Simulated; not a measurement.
Input file:

```yaml
crystal:
  lattice:
    - [3.5484250495, 0.0, 0.0]
    - [-1.7742125247, 3.0730262363, 0.0]
    - [0.0, 0.0, 6.2906422299]
  atoms:
    - { symbol: Zr, position: [0.6666666667, 0.3333333333, 0.2941280442] }
    - { symbol: Zr, position: [0.3333333333, 0.6666666667, 0.7058719558] }
    - { symbol: S, position: [0.0, 0.0, 0.0] }
    - { symbol: "N", position: [0.6666666667, 0.3333333333, 0.6350433121] }
    - { symbol: "N", position: [0.3333333333, 0.6666666667, 0.3649566879] }
basis:
  ecutwfc: 500
kpoints:
  mp_grid: { grid: [9, 9, 4] }
hamiltonian:
  xc: r2scan
scf:
  occupations: { method: gaussian, width: 0.02 }
output:
  forces: true
  stress: true
  eigenvalues: true
relax:
  adjacent_minimum: "off"
  f_tol: 0.01
  max_steps: 30
  cell: { stress_tol: 0.1, fix: [volume] }
```

Command:
```bash
dft run input.yaml --threads 1 --pin off --max-ram 2560MiB --backend cpu --events-out ev --progress --plain --runs-dir out
```

Level of theory: DFT r2SCAN, scalar-relativistic, plane waves, PAW.

Part of what the program printed, abridged:

```
Pseudopotentials: kind: paw
Pseudopotential: Zr, paw, valence charge 12, recommended cutoff 500 eV (meta_gga)
Pseudopotential: S, paw, valence charge 6, recommended cutoff 500 eV (meta_gga)
Pseudopotential: N, paw, valence charge 5, recommended cutoff 500 eV (meta_gga)
Functional definition: r2SCAN
Crystal: 5 atoms, lattice volume = 68.596 Å³
Basis set: ecut = 500 eV, 1775 PW (Γ), exchange–correlation on 108×108×192 points (64 copies of the dense FFT grid, shifted against one another)
Bands: 25, of which v1, the nominal top of the filled ones, is band 20 counted from 1 (19 counted from 0)
Symmetry: 12 space group operations
Space group: P-3m1 (ITA 164), of the structure as read, at distance tolerance 4.1e-5 Å
k-points: 43 of 324
Initial density: superposition of atomic densities (neutral atoms: chi_scale 0, normalization atom), corrected by the library's trained network
Initial wavefunctions: pseudopotential atomic-orbital guess
Functional: x = r2scan, c = r2scan; τ floored in thin density (d = 2e-4 eV/Å³)
SCF iter   1: F=—  HF=-10075.090456 eV  |F-HF|=—  |Δ(HF+E_count)|=         —  Δρ=1.21e-2  dr2=1.27e-1  dr2_τ=3.43e-1  ethr=1.77e-3  ⟨swp⟩=6.0  Hψ=5115  notcnv=0
SCF iter   2: F=—  HF=-10075.214532 eV  |F-HF|=—  |Δ(HF+E_count)|=   1.24e-1  Δρ=5.95e-3  dr2=1.80e-2  dr2_τ=2.99e-3  ethr=3.16e-4  ⟨swp⟩=2.0  Hψ=2108  notcnv=0  defer=42
SCF iter   3: F=—  HF=-10075.213374 eV  |F-HF|=—  |Δ(HF+E_count)|=   1.16e-3  Δρ=1.93e-3  dr2=1.37e-3  dr2_τ=2.78e-4  ethr=4.51e-5  ⟨swp⟩=3.5  Hψ=2055  notcnv=0  defer=42
SCF iter   4: F=—  HF=-10075.213698 eV  |F-HF|=—  |Δ(HF+E_count)|=   3.24e-4  Δρ=4.16e-4  dr2=8.62e-5  dr2_τ=8.68e-6  ethr=3.43e-6  ⟨swp⟩=2.6  Hψ=1939  notcnv=0  defer=42
SCF iter   5: F=—  HF=-10075.213730 eV  |F-HF|=—  |Δ(HF+E_count)|=   3.17e-5  Δρ=6.37e-5  dr2=2.85e-6  dr2_τ=1.21e-7  ethr=2.15e-7  ⟨swp⟩=2.8  Hψ=2020  notcnv=0  defer=42
SCF iter   6: F=—  HF=-10075.213731 eV  |F-HF|=—  |Δ(HF+E_count)|=   3.98e-7  Δρ=1.15e-5  dr2=1.38e-7  dr2_τ=6.64e-9  ethr=7.13e-9  ⟨swp⟩=2.0  Hψ=1463  notcnv=0  defer=42
SCF iter   7: F=-10075.213731 eV  HF=-10075.213731 eV  |F-HF|=4.22e-10  |Δ(HF+E_count)|=   1.96e-8  Δρ=2.54e-6  dr2=4.80e-9  dr2_τ=4.35e-10  ethr=2.50e-10  ⟨swp⟩=8.4  Hψ=4593  notcnv=0
SCF 1 converged in 7 iterations: F = -10075.213731 eV  dr2 = 4.80e-9
relax step   1: F+E_penalty+E_count = -10075.21373060 eV  Δ(F+E_penalty+E_count) = +0.000e0 eV  max|allowed force component| = 3.544e-1 eV/Å  Δτ_max = 0.0000 Å  P = +12.559 GPa  Ω = 68.596 Å³  fix = [volume]  reactions: volume +12.559 GPa (7 SCF iters, dr2 threshold 1.00e-7 eV, accepted)
Basis set: ecut = 500 eV, 1763 PW (Γ), exchange–correlation on 108×108×192 points (64 copies of the dense FFT grid, shifted against one another)
Initial density: handed on by an earlier stage of this run
Initial wavefunctions: those handed on with the density
SCF iter   1: F=—  HF=-10075.186318 eV  |F-HF|=—  |Δ(HF+E_count)|=         —  Δρ=3.13e-3  dr2=5.19e-3  dr2_τ=6.75e-2  ethr=1.24e-5  ⟨swp⟩=1.9  Hψ=6459  notcnv=0
SCF iter   2: F=—  HF=-10075.214572 eV  |F-HF|=—  |Δ(HF+E_count)|=   2.83e-2  Δρ=1.52e-3  dr2=8.38e-4  dr2_τ=1.51e-4  ethr=1.24e-5  ⟨swp⟩=2.0  Hψ=2150  notcnv=0
SCF iter   3: F=—  HF=-10075.214646 eV  |F-HF|=—  |Δ(HF+E_count)|=   7.34e-5  Δρ=5.06e-4  dr2=1.18e-4  dr2_τ=1.34e-5  ethr=2.10e-6  ⟨swp⟩=2.6  Hψ=1794  notcnv=0
SCF iter   4: F=—  HF=-10075.214677 eV  |F-HF|=—  |Δ(HF+E_count)|=   3.15e-5  Δρ=9.94e-5  dr2=8.49e-6  dr2_τ=4.12e-7  ethr=2.95e-7  ⟨swp⟩=2.0  Hψ=1520  notcnv=0
SCF iter   5: F=-10075.214680 eV  HF=-10075.214680 eV  |F-HF|=2.56e-8  |Δ(HF+E_count)|=   2.88e-6  Δρ=2.17e-5  dr2=3.27e-7  dr2_τ=4.18e-8  ethr=1.25e-9  ⟨swp⟩=4.2  Hψ=5391  notcnv=0
SCF 2 converged in 5 iterations: F = -10075.214680 eV  dr2 = 3.27e-7
relax step   2: F+E_penalty+E_count = -10075.21468014 eV  Δ(F+E_penalty+E_count) = -9.495e-4 eV  max|allowed force component| = 2.841e-1 eV/Å  Δτ_max = 0.0221 Å  P = +11.273 GPa  Ω = 68.596 Å³  fix = [volume]  reactions: volume +11.273 GPa (5 SCF iters, dr2 threshold 5.00e-7 eV, accepted)
SCF iter   1: F=—  HF=-10075.212345 eV  |F-HF|=—  |Δ(HF+E_count)|=         —  Δρ=1.46e-3  dr2=1.06e-3  dr2_τ=1.44e-2  ethr=3.32e-6  ⟨swp⟩=2.1  Hψ=6198  notcnv=0
SCF iter   2: F=—  HF=-10075.218441 eV  |F-HF|=—  |Δ(HF+E_count)|=   6.10e-3  Δρ=6.89e-4  dr2=1.53e-4  dr2_τ=3.33e-5  ethr=2.64e-6  ⟨swp⟩=2.0  Hψ=2150  notcnv=0
SCF iter   3: F=—  HF=-10075.218463 eV  |F-HF|=—  |Δ(HF+E_count)|=   2.24e-5  Δρ=2.43e-4  dr2=2.41e-5  dr2_τ=2.62e-6  ethr=3.83e-7  ⟨swp⟩=2.1  Hψ=1758  notcnv=0
SCF iter   4: F=—  HF=-10075.218471 eV  |F-HF|=—  |Δ(HF+E_count)|=   7.33e-6  Δρ=4.25e-5  dr2=1.53e-6  dr2_τ=8.75e-8  ethr=6.02e-8  ⟨swp⟩=2.0  Hψ=1511  notcnv=0
SCF iter   5: F=-10075.218471 eV  HF=-10075.218471 eV  |F-HF|=7.74e-9  |Δ(HF+E_count)|=   5.66e-7  Δρ=9.91e-6  dr2=7.20e-8  dr2_τ=9.19e-9  ethr=1.25e-9  ⟨swp⟩=5.8  Hψ=4820  notcnv=0
SCF 3 converged in 5 iterations: F = -10075.218471 eV  dr2 = 7.20e-8
relax step   3: F+E_penalty+E_count = -10075.21847136 eV  Δ(F+E_penalty+E_count) = -3.791e-3 eV  max|allowed force component| = 1.946e-2 eV/Å  Δτ_max = 0.0103 Å  P = +11.848 GPa  Ω = 68.596 Å³  energy of the carried Pulay correction = -5.641e-18 eV  fix = [volume]  reactions: volume +11.848 GPa (5 SCF iters, dr2 threshold 5.00e-7 eV, accepted)
SCF iter   1: F=—  HF=-10075.218555 eV  |F-HF|=—  |Δ(HF+E_count)|=         —  Δρ=1.92e-4  dr2=3.03e-5  dr2_τ=5.67e-5  ethr=6.93e-8  ⟨swp⟩=2.1  Hψ=6102  notcnv=0
SCF iter   2: F=—  HF=-10075.218580 eV  |F-HF|=—  |Δ(HF+E_count)|=   2.46e-5  Δρ=1.07e-4  dr2=8.04e-6  dr2_τ=2.09e-7  ethr=6.93e-8  ⟨swp⟩=2.0  Hψ=1765  notcnv=0
SCF iter   3: F=-10075.218578 eV  HF=-10075.218578 eV  |F-HF|=1.00e-7  |Δ(HF+E_count)|=   2.01e-6  Δρ=2.05e-5  dr2=1.48e-7  dr2_τ=2.90e-8  ethr=4.58e-10  ⟨swp⟩=3.3  Hψ=4675  notcnv=0
SCF 4 converged in 3 iterations: F = -10075.218578 eV  dr2 = 1.48e-7
relax step   4: F+E_penalty+E_count = -10075.21857780 eV  Δ(F+E_penalty+E_count) = -1.064e-4 eV  max|allowed force component| = 6.670e-3 eV/Å  Δτ_max = 0.0004 Å  P = +11.848 GPa  Ω = 68.596 Å³  energy of the carried Pulay correction = +1.128e-17 eV  fix = [volume]  reactions: volume +11.848 GPa (3 SCF iters, dr2 threshold 1.83e-7 eV, accepted)
Initial wavefunctions: pseudopotential atomic-orbital guess (no wavefunctions were taken with the density)
SCF iter   1: F=—  HF=-10075.218583 eV  |F-HF|=—  |Δ(HF+E_count)|=         —  Δρ=2.17e-5  dr2=1.50e-7  dr2_τ=1.19e-7  ethr=1.26e-8  ⟨swp⟩=3.2  Hψ=8426  notcnv=0
SCF iter   2: F=—  HF=-10075.218581 eV  |F-HF|=—  |Δ(HF+E_count)|=   1.57e-6  Δρ=1.30e-5  dr2=6.35e-8  dr2_τ=8.91e-9  ethr=3.75e-10  ⟨swp⟩=2.3  Hψ=1887  notcnv=0
SCF iter   3: F=—  HF=-10075.218581 eV  |F-HF|=—  |Δ(HF+E_count)|=   6.32e-8  Δρ=1.73e-6  dr2=1.40e-9  dr2_τ=3.60e-10  ethr=1.59e-10  ⟨swp⟩=2.0  Hψ=1788  notcnv=0
SCF iter   4: F=—  HF=-10075.218581 eV  |F-HF|=—  |Δ(HF+E_count)|=  7.91e-10  Δρ=7.97e-7  dr2=4.76e-10  dr2_τ=8.59e-11  ethr=1.00e-12  ⟨swp⟩=5.1  Hψ=4230  notcnv=0
SCF iter   5: F=-10075.218581 eV  HF=-10075.218581 eV  |F-HF|=1.09e-11  |Δ(HF+E_count)|=  2.36e-11  Δρ=1.81e-7  dr2=2.63e-11  dr2_τ=6.72e-12  ethr=1.00e-12  ⟨swp⟩=4.0  Hψ=3485  notcnv=0
SCF 5 converged in 5 iterations: F = -10075.218581 eV  dr2 = 2.63e-11
SCF converged after 5 iterations
Free energy (F): -10075.218581 eV
Harris-Foulkes:  -10075.218581 eV  (|F-HF|=1.09e-11)
Internal energy: -10075.218581 eV  (E = F + TS)
E sigma→0 (E₀):  -10075.218581 eV
Fermi energy:    13.803705 eV
--- Per-component energies (eV) ---
  E_band       = -147.715617
  E_kinetic    = 1048.956333
  E_local      = -1810.104172  (includes V_loc(G=0)·N_el)
  E_nonlocal   = 272.286639
  E_hartree    = 600.861521
  E_xc         = -530.272755
  E_vxc        = -695.915631  (∫ρ·V_xc dr)
  E_paw        = -6807.488733  (= ΣΔE_a)
  E_vpaw       = -203.545217  (= ΣTr[D̂ρ^β])
  E_aug_tail   = 0.000056  (compensation charges beyond the density's cutoff)
  E_vtau       = 38.883242  (kinetic-family band-sum trace: ∫τ·v_τ [+ j·A + Jᵃ·Aᵃ] dr)
  E_ewald      = -2848.959091
  E_core_change = -0.498379  (= ΣΔE_core)
  E_smearing   =  0.000000  (= −TS)
--- Forces (eV/Å), atoms counted from 1 ---
  atom   1  Zr     0.00000000     0.00000000    -0.00656274
  atom   2  Zr     0.00000000     0.00000000     0.00656274
  atom   3  S      0.00000000     0.00000000     0.00000000
  atom   4  N      0.00000000     0.00000000     0.00547778
  atom   5  N      0.00000000     0.00000000    -0.00547778
--- Stress (GPa, compression-positive) ---
       11.806655       0.000000       0.000000
        0.000000      11.806655       0.000000
        0.000000       0.000000      11.930115
  P = ⅓ Tr σ = 11.8478 GPa (118.478 kbar)
--- Band table (eV; the first three rows and the last of 43) ---
  k-point 0: bands = ["-37.0273", "-36.9599", "-14.8038", "-14.2982", "-14.2982", "-14.2045", "-14.2045", "-14.2037", "-2.2666", "-1.2317", "0.2638", "8.5106", "8.5106", "8.7851", "8.8253", "8.8253", "8.8446", "12.1117", "12.1117", "13.3487", "15.3967", "15.3967", "15.7261", "17.5730", "17.5730"]
  k-point 1: bands = ["-37.0261", "-36.9611", "-14.7773", "-14.2972", "-14.2972", "-14.2350", "-14.2055", "-14.2055", "-2.0880", "-1.3198", "0.1100", "8.2544", "8.3353", "8.3353", "8.9980", "8.9980", "9.8069", "12.2140", "12.2140", "12.8438", "15.6016", "15.6016", "15.8872", "16.9188", "16.9188"]
  k-point 2: bands = ["-37.0249", "-36.9624", "-14.7474", "-14.2962", "-14.2962", "-14.2697", "-14.2065", "-14.2065", "-1.7649", "-1.5515", "-0.0425", "8.0886", "8.2270", "8.2270", "9.1012", "9.1012", "10.6219", "12.1473", "12.3347", "12.3347", "16.0573", "16.0573", "16.1329", "16.1329", "16.1658"]
  k-point 42: bands = ["-36.9511", "-36.9511", "-14.8257", "-14.8257", "-14.5952", "-14.4531", "-14.2964", "-14.2964", "-0.5737", "-0.5737", "0.3601", "7.7513", "7.7513", "8.8139", "9.0826", "10.3276", "10.3276", "11.3896", "11.3896", "12.1982", "15.1177", "15.2799", "16.7902", "16.7902", "18.0041"]
--- Relaxed structure (4 steps of the walk, 4 accepted, 1 SCFs on fresh bases) ---
  F+E_penalty+E_count = -10075.21858134 eV   max|allowed force component| = 6.563e-3 eV/Å   (the final SCF, on the basis selected at the relaxed cell)
  cell:  # Å, volume = 68.5957 Å³
    - [3.55308107, 0.0, 0.0]
    - [-1.77654053, 3.07705847, 0.0]
    - [0.0, 0.0, 6.27416625]
  atoms:
    - { symbol: Zr, position: [0.66666666, 0.33333333, 0.29220308] }
    - { symbol: Zr, position: [0.33333333, 0.66666666, 0.70779691] }
    - { symbol: S, position: [0.0, 0.0, 0.0] }
    - { symbol: N, position: [0.66666666, 0.33333333, 0.63584848] }
    - { symbol: N, position: [0.33333333, 0.66666666, 0.36415151] }
```

The relaxation met its thresholds.

The r2SCAN fixed-volume relaxation behind this (5 atoms in its input) took 23 s of wall time on one thread (processor not recorded). The program was a development build.
